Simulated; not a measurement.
# MnPt3 (Pm-3m): a series of runs

Runs on MnPt3. Level: PBE. Tasks: single point.

All numbers are computed with an electronic-structure code; they aren't measurements. Logs are shortened: lines on timing, memory, paths and dates and some standing lists are left out, and cuts for length are marked.

**1. The crystal as given**

Symmetry: Pm-3m, No. 221, cubic system. Conventional cell: a = 3.900 Å, b = 3.900 Å, c = 3.900 Å, α = 90.00°, β = 90.00°, γ = 90.00°. Pt (site symmetry 4/mmm) has 8 Pt at 2.76 Å and 4 Mn at 2.76 Å as nearest neighbours. Mn (site symmetry m-3m) has 12 Pt at 2.76 Å as nearest neighbours.

**2. Single point, PBE**

input.yaml reads:

```yaml
crystal:
  lattice:
    - [3.9, 0.0, 0.0]
    - [0.0, 3.9, 0.0]
    - [0.0, 0.0, 3.9]
  atoms:
    - { symbol: Pt, position: [0.5, 0.5, 0.0] }
    - { symbol: Pt, position: [0.5, 0.0, 0.5] }
    - { symbol: Pt, position: [0.0, 0.5, 0.5] }
    - { symbol: Mn, position: [0.0, 0.0, 0.0] }
hamiltonian:
  xc: pbe
  pseudopotentials: { kind: paw }
kpoints:
  mp_grid: { grid: [7, 7, 7] }
scf:
  occupations: { method: fermi_dirac, width: 0.05 }
output:
  forces: true
  stress: true
  eigenvalues: true
  write_density: true
  write_potential: true
  elf: true
  volumetric_format: npy
```

Potentials or basis: built-in PAW.

Launch:

```
$ dft run input.yaml --threads 2 --pin off --max-ram 5632MiB --backend cpu --events-out ev --progress --plain --runs-dir out
```

Log:

```text
Warning: RAYON_NUM_THREADS=2 ignored (pool sized by the plan → 2); use --threads N
Engine: dft, aarch64-unknown-linux-gnu
Pseudopotentials: kind: paw
Pseudopotential: Pt, paw, valence charge 18, recommended cutoff 420 eV (normal), Pt.paw
Pseudopotential: Mn, paw, valence charge 15, recommended cutoff 420 eV (normal), Mn.paw
Functional definition: PBE
  parameter kappa = 0.804
  parameter beta = 0.06672455060314922
  exchange = pbe_x(kappa = kappa, mu = beta*pi^2/3)
  correlation = pbe_c(beta = beta)
Crystal: 4 atoms, lattice volume = 59.319 Å³
Basis set: ecut = 420 eV, 1189 PW (Γ), exchange–correlation on 54×54×54 points (8 copies of the dense FFT grid, shifted against one another)
Bands: 42, of which v1, the nominal top of the filled ones, is band 35 counted from 1 (34 counted from 0)
Symmetry: 48 space group operations
Space group: Pm-3m (ITA 221), of the structure as read, at distance tolerance 3.9e-5 Å
k-points: 20 of 343
Non-local potential: Pt, projectors of the file, l = 0: 3, l = 1: 2, l = 2: 2, l = 3: 1
Non-local potential: Mn, projectors of the file, l = 0: 3, l = 1: 2, l = 2: 3, l = 3: 1
PAW form: soft (Blöchl's): semilocal exchange-correlation on the pseudo side does not see the compensation charge
PAW one-centre angular grid: Pt, 590 points (default); XC on 64 Gauss nodes
PAW one-centre angular grid: Mn, 590 points (default); XC on 64 Gauss nodes
Initial density: superposition of atomic densities (neutral atoms: chi_scale 0, normalization atom), corrected by the library's trained network
Initial wavefunctions: pseudopotential atomic-orbital guess
Functional: x = pbe(κ = 0.804, μ = 0.2195149727645171), c = pbe(β = 0.06672455060314922)
SCF iter   1: F=—  HF=-41467.800707 eV  |F-HF|=—  |Δ(HF+E_count)|=         —  Δρ=1.41e-2  dr2=1.68e-1  ethr=1.77e-3  ⟨swp⟩=5.7  Hψ=2686  notcnv=0  defer=5
preconditioner: auto → Kerker (q_TF=auto, 2.798 Å⁻¹)  [metal: Δε(μ)=0.007 eV  Ē_g=6.795 eV  σ=0.050 eV  W_gap=0.04  n_scr=26 (ndim 8)  ℏωp=29.3 eV  f_vac=0.000  D(μ)=9.14/eV (n_scr^D=146)]
SCF iter   2: F=—  HF=-41467.800292 eV  |F-HF|=—  |Δ(HF+E_count)|=   4.15e-4  Δρ=6.61e-3  dr2=3.88e-2  ethr=2.43e-4  ⟨swp⟩=1.1  Hψ=1002  notcnv=0  defer=5
SCF iter   3: F=—  HF=-41467.799660 eV  |F-HF|=—  |Δ(HF+E_count)|=   6.32e-4  Δρ=6.93e-4  dr2=2.91e-4  ethr=5.62e-5  ⟨swp⟩=1.0  Hψ=831  notcnv=0  defer=5
SCF iter   4: F=—  HF=-41467.799670 eV  |F-HF|=—  |Δ(HF+E_count)|=   9.65e-6  Δρ=1.59e-4  dr2=1.17e-5  ethr=4.22e-7  ⟨swp⟩=2.4  Hψ=1328  notcnv=0  defer=5
SCF iter   5: F=—  HF=-41467.799720 eV  |F-HF|=—  |Δ(HF+E_count)|=   5.07e-5  Δρ=5.61e-5  dr2=3.21e-6  ethr=1.70e-8  ⟨swp⟩=2.1  Hψ=1375  notcnv=0  defer=5
SCF iter   6: F=—  HF=-41467.799720 eV  |F-HF|=—  |Δ(HF+E_count)|=   2.64e-7  Δρ=1.93e-5  dr2=4.15e-7  ethr=4.66e-9  ⟨swp⟩=1.0  Hψ=831  notcnv=0  defer=5
SCF iter   7: F=-41467.799720 eV  HF=-41467.799720 eV  |F-HF|=1.12e-8  |Δ(HF+E_count)|=   4.67e-8  Δρ=4.04e-6  dr2=1.50e-8  ethr=1.45e-10  ⟨swp⟩=8.7  Hψ=5050  notcnv=0
SCF 1 converged in 7 iterations: F = -41467.799720 eV  dr2 = 1.50e-8
SCF converged after 7 iterations
Free energy (F): -41467.799720 eV
Harris-Foulkes:  -41467.799720 eV  (|F-HF|=1.12e-8)
Internal energy: -41467.722994 eV  (E = F + TS)
E sigma→0 (E₀):  -41467.761357 eV
Entropy (-TS):   -0.076726 eV (-19.181 meV/atom)
Fermi energy:    21.528673 eV
--- Per-component energies (eV) ---
  E_band       = -636.383433
  E_kinetic    = 2214.871275
  E_local      = -6245.062549  (includes V_loc(G=0)·N_el)
  E_nonlocal   = 838.356744
  E_hartree    = 2386.203480
  E_xc         = -899.012593
  E_vxc        = -1054.060482  (∫ρ·V_xc dr)
  E_paw        = -29660.525262  (= ΣΔE_a)
  E_vpaw       = -1162.891884  (= ΣTr[D̂ρ^β])
  E_aug_tail   = 0.000548  (compensation charges beyond the density's cutoff)
  E_ewald      = -10102.554636
  E_smearing   = -0.076726  (= −TS)
  E_closure    = -0.000000  (closes the sum)
  Σ components = -41467.799720   (vs F -41467.799720, Δ=0.00e0)
--- Forces (eV/Å), atoms counted from 1 ---
  atom   1  Pt     0.00000000     0.00000000     0.00000000
  atom   2  Pt     0.00000000    -0.00000000     0.00000000
  atom   3  Pt     0.00000000     0.00000000     0.00000000
  atom   4  Mn     0.00000000     0.00000000     0.00000000
  max |Σ_I F_I| component: 2.31e-28 eV/Å
--- Stress (GPa, compression-positive) ---
       -5.530426       0.000000       0.000000
       -0.000000      -5.530426       0.000000
        0.000000       0.000000      -5.530426
  P = ⅓ Tr σ = -5.5304 GPa (-55.304 kbar)
--- Band table (eV; the first three rows and the last of 20) ---
  k-point 0: bands = ["-77.2457", "-77.2098", "-77.2098", "-57.7288", "-31.6157", "-31.6157", "-31.6157", "-31.3926", "-31.3926", "-31.3926", "-31.2800", "-31.2800", "-31.2800", "-26.4819", "-26.4819", "-26.4819", "11.7046", "14.4028", "15.2314", "15.2314", "15.2992", "15.2992", "15.2992", "18.3816", "18.3816", "18.3816", "20.1665", "20.1665", "21.4287", "21.9018", "21.9018", "21.9018", "22.0144", "22.0144", "22.3885", "22.3885", "22.3885", "23.3018", "23.3018", "23.3018", "29.8999", "29.8999"]
  k-point 1: bands = ["-77.2441", "-77.2114", "-77.2098", "-57.7288", "-31.6063", "-31.6063", "-31.5997", "-31.3952", "-31.3952", "-31.3932", "-31.2973", "-31.2867", "-31.2867", "-26.4831", "-26.4823", "-26.4823", "11.9678", "14.5718", "15.2948", "15.3881", "15.4480", "15.4547", "15.4547", "18.2354", "18.4428", "18.4428", "19.9479", "20.2086", "20.8407", "20.8407", "21.1870", "21.7827", "21.9025", "21.9275", "22.0089", "22.0089", "22.2080", "22.3886", "24.6626", "24.6626", "29.7111", "30.2749"]
  k-point 2: bands = ["-77.2399", "-77.2156", "-77.2098", "-57.7288", "-31.5825", "-31.5825", "-31.5548", "-31.4042", "-31.4042", "-31.3947", "-31.3454", "-31.3017", "-31.3017", "-26.4857", "-26.4831", "-26.4831", "12.7088", "14.9970", "15.4113", "15.6251", "15.9103", "15.9103", "16.0398", "17.8728", "18.4889", "18.4889", "19.3546", "19.5576", "19.5576", "20.0980", "20.2416", "20.5630", "21.4347", "21.4347", "21.5207", "21.7477", "21.9039", "22.3888", "26.5650", "26.5650", "29.3000", "29.8690"]
  k-point 19: bands = ["-77.2229", "-77.2211", "-77.2211", "-57.7287", "-31.7255", "-31.5589", "-31.5579", "-31.5579", "-31.3201", "-31.3201", "-31.2832", "-31.2832", "-31.2828", "-26.4832", "-26.4825", "-26.4825", "14.5916", "14.7892", "14.7892", "14.8804", "17.4434", "17.4434", "17.6387", "18.0327", "18.3577", "18.3577", "18.9233", "18.9233", "20.0692", "20.0912", "20.0912", "20.6241", "21.4609", "21.7196", "21.7196", "22.0149", "22.0149", "22.6481", "22.6481", "22.6815", "26.9855", "26.9855"]
```

Wall time 2.1 s (2 threads of Arm Neoverse V1, shared host); peak memory 0.36 GiB.

What came out:

```yaml
Free_energy: -41467.7997 eV
Pressure: -5.5 GPa
Band_gap_on_the_k_mesh: none (metal or under the smearing width)
```

Spin-orbit coupling is left out, which matters for the levels of Pt. Spin polarisation is off, so any magnetic state and its effect on volume and gap are missing.

**3. Single point, PBE, collinear spin, ferromagnetic start**

input.yaml: that of step 2 with these lines changed.

```diff
@@ -9,3 +9,3 @@
     - { symbol: Pt, position: [0.0, 0.5, 0.5] }
-    - { symbol: Mn, position: [0.0, 0.0, 0.0] }
+    - { symbol: Mn, position: [0.0, 0.0, 0.0], spin: 4.0 }
 hamiltonian:
@@ -13,2 +13,4 @@
   pseudopotentials: { kind: paw }
+magnetization:
+  spin_polarized: true
 kpoints:
@@ -21,5 +23 @@
   eigenvalues: true
-  write_density: true
-  write_potential: true
-  elf: true
-  volumetric_format: npy
```

Potentials or basis: built-in PAW.

Launch:

```
$ dft run input.yaml --threads 2 --pin off --max-ram 5632MiB --backend cpu --events-out ev --progress --plain --runs-dir out
```

It took 5.1 s on 2 threads of Arm Neoverse V1, shared host; peak memory 0.4 GiB.

It converged, with:

- Free energy: -41469.2823 eV
- Pressure: 4.8 GPa
- Band gap on the k mesh: none (metal or under the smearing width)
- Net moment: 4.23 μB per cell
- Absolute moment: 4.47 μB per cell
- Site moments: Pt +0.16; Mn +3.76 μB

Levels at points of the mesh, in eV from the Fermi level:
Spin up:
| k point | band 33 | band 34 | band 35 | band 36 | band 37 | band 38 | band 39 | band 40 |
| --- | --- | --- | --- | --- | --- | --- | --- | --- |
| (0.00, 0.00, 0.00) | -0.22 | 0.07 | 0.54 | 0.54 | 0.54 | 1.74 | 1.74 | 1.74 |
Spin down:
```
           k point  band 29  band 30  band 31  band 32  band 33  band 34  band 35  band 36
(0.00, 0.00, 0.00)     0.22     0.69     0.69     0.69     1.94     1.94     1.94     2.20
```

The run has no spin-orbit coupling, so splittings on Pt are missing.

(Continued in part 2 of 2.)
